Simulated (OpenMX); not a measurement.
# MgTe (P6_3mc) in OpenMX: further runs, part 2 of 2

OpenMX 3.8.5. The steps go on from the part before.

**4. Single point, PBE+D3(BJ)**

The input, run.py:

```python
from ase.io import read
from ase.calculators.openmx import OpenMX
from ase.calculators.mixing import SumCalculator
from dftd3.ase import DFTD3

atoms = read('MgTe.xyz')

def calculator():
    omx = OpenMX(
        label='MgTe',
        command='openmx',
        nohup=True,
        xc='GGA-PBE',
        kpts=(5, 5, 3),
        system_currentdirectory='./',
        data_path='./DFT_DATA13',
        level_of_fileout=0,
        definition_of_atomic_species=[['Te', 'Te7.0-s3p2d2f1', 'Te_PBE13'], ['Mg', 'Mg7.0-s3p2d1', 'Mg_PBE13']],
        atoms_speciesandcoordinates_unit='Ang',
        atoms_speciesandcoordinates=[['1', 'Te', '0', '0', '0', 8.0, 8.0], ['2', 'Te', '0', '0', '0', 8.0, 8.0], ['3', 'Mg', '0', '0', '0', 4.0, 4.0], ['4', 'Mg', '0', '0', '0', 4.0, 4.0]],
        scf_spinpolarization='off',
        scf_electronictemperature=580.226,
        scf_energycutoff=500.0,
        scf_maxiter=100,
        scf_eigenvaluesolver='band',
        scf_mixing_type='rmm-diisk',
        scf_init_mixing_weight=0.05,
        scf_min_mixing_weight=0.001,
        scf_max_mixing_weight=0.3,
        scf_mixing_history=25,
        scf_mixing_startpulay=8,
        scf_criterion=1e-08,
    )
    return SumCalculator([omx, DFTD3(method='pbe', damping='d3bj')])

atoms.calc = calculator()
print('stress_eV_A3', atoms.get_stress().round(8).tolist())
print('forces_eV_A', atoms.get_forces().round(6).tolist())
print('energy_eV', round(atoms.get_potential_energy(), 6))
print('dispersion_eV', round(atoms.calc.mixer.calcs[1].get_potential_energy(atoms), 6))
```

The input, MgTe.xyz:

```xyz
4
Lattice="4.5200000000 0.0000000000 0.0000000000 -2.2600000000 3.9144348251 0.0000000000 0.0000000000 0.0000000000 7.3300000000" Properties=species:S:1:pos:R:3 pbc="T T T"
Te     2.2600000002      1.3048116082      6.4870500000
Te    -0.0000000002      2.6096232169      2.8220500000
Mg     2.2600000002      1.3048116082      3.6650000000
Mg    -0.0000000002      2.6096232169      0.0000000000
```

Potentials or basis: OpenMX 2013 PBE set, Te7.0-s3p2d2f1, Mg7.0-s3p2d1, grid cutoff 500 Ry.

Started as:

```console
$ python run.py > run.log
```

The log of the run:

```text
Required cutoff energy (Ryd) for 3D-grids = 500.0000
      Used cutoff energy (Ryd) for 3D-grids = 525.9585, 525.9585, 494.0220
  Num. of grids of a-, b-, and c-axes = 54, 54, 98

  Num.Grid1.    54
  Num.Grid2.    54
  Num.Grid3.    98

  Cell_Volume =    875.201358846339 (Bohr^3)
  GridVol     =      0.003062628982 (Bohr^3)
  Cell vectors (bohr) of the grid cell (gtv)
    gtv_a =  0.158177064229,  0.000000000000,  0.000000000000
    gtv_b = -0.079088532115,  0.136985355918,  0.000000000000
    gtv_c =  0.000000000000,  0.000000000000,  0.141343790778
    |gtv_a| =  0.158177064229
    |gtv_b| =  0.158177064229
    |gtv_c| =  0.141343790778

***********************************************************

***********************************************************
                  SCF history at MD= 1
***********************************************************

   SCF=   1  NormRD=  1.000000000000  Uele= -55.774664600877
   SCF=   2  NormRD=  1.046371300318  Uele= -55.743419153005
   SCF=   3  NormRD=  1.018952530176  Uele= -55.735436693183
   SCF=   4  NormRD=  0.687850977456  Uele= -55.640268412665
   SCF=   5  NormRD=  0.473285857900  Uele= -55.606473016990
[... 274 lines left out ...]
            multiple
  s           0    0.282056727  0.282056727   0.564113455   0.000000000
   sum over m      0.282056727  0.282056727   0.564113455   0.000000000
  s           1    0.000171608  0.000171608   0.000343216   0.000000000
   sum over m      0.000171608  0.000171608   0.000343216   0.000000000
  s           2   -0.002089496 -0.002089496  -0.004178993   0.000000000
   sum over m     -0.002089496 -0.002089496  -0.004178993   0.000000000
   sum over m+mul  0.280138839  0.280138839   0.560277678   0.000000000
  px          0    0.999866300  0.999866300   1.999732601   0.000000000
  py          0    0.999845557  0.999845557   1.999691114   0.000000000
  pz          0    0.999865188  0.999865188   1.999730375   0.000000000
   sum over m      2.999577045  2.999577045   5.999154090   0.000000000
  px          1    0.126301158  0.126301158   0.252602315   0.000000000
[... 24 lines left out ...]
   sum over m      2.999577045  2.999577045   5.999154090   0.000000000
  px          1    0.126301157  0.126301157   0.252602315   0.000000000
  py          1    0.126349789  0.126349789   0.252699578   0.000000000
  pz          1    0.120342009  0.120342009   0.240684018   0.000000000
   sum over m      0.372992955  0.372992955   0.745985911   0.000000000
   sum over m+mul  3.372570000  3.372570000   6.745140000   0.000000000
  d3z^2-r^2   0    0.045568897  0.045568897   0.091137794   0.000000000
  dx^2-y^2    0    0.038896232  0.038896232   0.077792465   0.000000000
  dxy         0    0.038990233  0.038990233   0.077980467   0.000000000
  dxz         0    0.029063002  0.029063002   0.058126004   0.000000000
  dyz         0    0.029070004  0.029070004   0.058140008   0.000000000
   sum over m      0.181588369  0.181588369   0.363176738   0.000000000
   sum over m+mul  0.181588369  0.181588369   0.363176738   0.000000000

***********************************************************
       xyz-coordinates (Ang) and forces (Hartree/Bohr)
***********************************************************

<coordinates.forces
  4
    1    Te     2.26000   1.30481   6.48705   0.000047616297 -0.000074420368 -0.005109776878
    2    Te    -0.00000   2.60962   2.82205  -0.000047616424  0.000074420193 -0.005109776826
    3    Mg     2.26000   1.30481   3.66500   0.000041042015 -0.000070547635  0.005627949077
    4    Mg    -0.00000   2.60962   0.00000  -0.000041041888  0.000070547810  0.005627949046
coordinates.forces>

***********************************************************
       Fractional coordinates of the final structure
***********************************************************

     1     Te     0.66666666668963   0.33333333329076   0.88500000000000
     2     Te     0.33333333331037   0.66666666670924   0.38500000000000
     3     Mg     0.66666666668963   0.33333333329076   0.50000000000000
     4     Mg     0.33333333331037   0.66666666670924   0.00000000000000
```

MgTe.dat:

```text
System.CurrentDirectory        ./
System.Name        MgTe
DATA.PATH        ./DFT_DATA13
level.of.fileout        0
Species.Number        2
<Definition.of.Atomic.Species
    Te  Te7.0-s3p2d2f1  Te_PBE13
    Mg  Mg7.0-s3p2d1  Mg_PBE13
Definition.of.Atomic.Species>

Atoms.Number        4
Atoms.SpeciesAndCoordinates.Unit        Ang
<Atoms.SpeciesAndCoordinates
    1  Te  2.2600000002  1.3048116082  6.48705  8.0  8.0
    2  Te  -2e-10  2.6096232169  2.82205  8.0  8.0
    3  Mg  2.2600000002  1.3048116082  3.665  4.0  4.0
    4  Mg  -2e-10  2.6096232169  0.0  4.0  4.0
Atoms.SpeciesAndCoordinates>

Atoms.UnitVectors.Unit        Ang
<Atoms.UnitVectors
    4.52  0.0  0.0
    -2.26  3.9144348251  0.0
    0.0  0.0  7.33
Atoms.UnitVectors>

scf.Kgrid        5 5 3
scf.maxIter        100
scf.Mixing.History        25
scf.Mixing.StartPulay        8
scf.ElectronicTemperature        580.226
scf.energycutoff        500
scf.Init.Mixing.Weight        0.05
scf.Min.Mixing.Weight        0.001
scf.Max.Mixing.Weight        0.3
scf.criterion        1e-08
scf.XcType        GGA-PBE
scf.EigenvalueSolver        band
scf.Mixing.Type        rmm-diisk
scf.stress.tensor        On
```

run.log:

```text
stress_eV_A3 [-0.01272926, -0.0126099, -0.00210109, 0.0, 0.0, 0.00026259]
forces_eV_A [[0.002449, -0.003827, -0.263876], [-0.002449, 0.003827, -0.263876], [0.00211, -0.003628, 0.290521], [-0.00211, 0.003628, 0.290521]]
energy_eV -7532.211553
dispersion_eV -1.215253
```

Results:

```yaml
Free_energy: -7532.2116 eV
Pressure: 1.5 GPa
Largest_force: 0.291 eV/Å
Band_gap_on_the_k_mesh: 2.92 eV, direct
Mulliken_charges: Te -0.33; Mg +0.33 e
Dispersion_energy_per_atom: -0.304 eV
```

Forces on the atoms (eV/Å):
```
Te   0.002 -0.004 -0.264
Te  -0.002  0.004 -0.264
Mg   0.002 -0.004  0.291
Mg  -0.002  0.004  0.291
```

Levels at points of the mesh, in eV from the valence-band top:
```tsv
k point	band 22	band 23	band 24	band 25	band 26	band 27
(0.00, 0.00, 0.00)	-0.14	-0.14	0.00	2.92	2.96	5.33
```

Caveat: Mulliken charges move with the basis; spin-orbit coupling is left out, which moves the levels of the heavy elements; an odd mesh through Γ misses points on the zone boundary, where band edges often lie; the basis of atomic orbitals isn't converged, which shifts pressures, moduli and gaps.

**5. Single point, PBE+D4**

run.py, as its differences from that of step 4:

```diff
@@ -3,3 +3,3 @@
 from ase.calculators.mixing import SumCalculator
-from dftd3.ase import DFTD3
+from dftd4.ase import DFTD4
 
@@ -33,3 +33,3 @@
     )
-    return SumCalculator([omx, DFTD3(method='pbe', damping='d3bj')])
+    return SumCalculator([omx, DFTD4(method='pbe')])
```

MgTe.xyz is that of step 4.

Started as:

```console
$ python run.py > run.log
```

It converged, with:

```
Free energy                : -7532.0796 eV
Pressure                   : 1.6 GPa
Largest force              : 0.289 eV/Å
Band gap on the k mesh     : 2.92 eV, direct
Mulliken charges           : Te -0.33; Mg +0.33 e
Dispersion energy per atom : -0.271 eV
```

Forces on the atoms (eV/Å):
```
Te   0.002 -0.004 -0.263
Te  -0.002  0.004 -0.263
Mg   0.002 -0.004  0.289
Mg  -0.002  0.004  0.289
```

Levels at points of the mesh, in eV from the valence-band top:
| k point | band 21 | band 22 | band 23 | band 24 | band 25 | band 26 | band 27 | band 28 |
| --- | --- | --- | --- | --- | --- | --- | --- | --- |
| (0.00, 0.00, 0.00) | -0.67 | -0.14 | -0.14 | 0.00 | 2.92 | 2.96 | 5.33 | 5.34 |

Caveat: Mulliken charges move with the basis; spin-orbit coupling is left out, which moves the levels of the heavy elements; an odd mesh through Γ misses points on the zone boundary, where band edges often lie; the basis of atomic orbitals isn't converged, which shifts pressures, moduli and gaps. Expect the measured gap to be larger: semilocal functionals such as PBE lack the derivative discontinuity.

**6. Overview**

| level | gap on the mesh (eV) | pressure (GPa) | largest force (eV/Å) |
| --- | --- | --- | --- |
| PBE | 2.92 | 3.2 | 0.29 |
| PBE+D3 | 2.92 | 1.7 | 0.28 |
| PBE+D3(BJ) | 2.92 | 1.5 | 0.29 |
| PBE+D4 | 2.92 | 1.6 | 0.29 |

Alike in all rows: task single point; potentials or basis OpenMX 2013 PBE set, Te7.0-s3p2d2f1, Mg7.0-s3p2d1, grid cutoff 500 Ry; no spin polarisation; cell as given; k mesh 5 × 5 × 3; smearing fermi-dirac 0.05 eV.

Caveats: spin-orbit coupling is left out, which moves the levels of the heavy elements; an odd mesh through Γ misses points on the zone boundary, where band edges often lie; the basis of atomic orbitals isn't converged, which shifts pressures, moduli and gaps.

Absolute energies hang on the potentials; compare differences alone.
